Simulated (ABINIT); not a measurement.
ScAs:

```
As Sc
1.0
     0.00000    2.73200    2.73200
     2.73200    0.00000    2.73200
     2.73200    2.73200    0.00000
As Sc
1 1
Direct
  0.50000 0.50000 0.50000
  0.00000 0.00000 0.00000
```

Base run:

* Program: ABINIT 10.8.3 (patched build)
* Functional: BP86
* Potentials or basis: JTH PAW PBE v2.0
* Cutoff: 408 eV
* k mesh: 8 × 8 × 8
* Occupations: fermi-dirac, width 0.05 eV
* Spin: no spin polarisation

Its results: band gap on the k mesh none (metal or under the smearing width); pressure 1.2 GPa.

Question: After a change of settings the same cell gave: band gap on the k mesh none (metal or under the smearing width); pressure 2.7 GPa. Which change was it?
A. functional from BP86 to PBEsol
B. functional from BP86 to rPW86PBE; spin from no spin polarisation to spin-orbit coupling, no magnetisation
C. functional from BP86 to revPBE
D. functional from BP86 to PBEsol; k mesh from 8 × 8 × 8 to 3 × 3 × 3

Answer: C.

Caveats: the PAW data sets were made with another functional, which shifts forces and pressure a little.

Run times: 10 timed runs behind this (inputs of 2 atoms) took 17 s to 7.3 min of wall time each (median 96 s), on one thread of Arm Neoverse N1 or Arm Neoverse V1. The hosts were shared, so the times are rough.
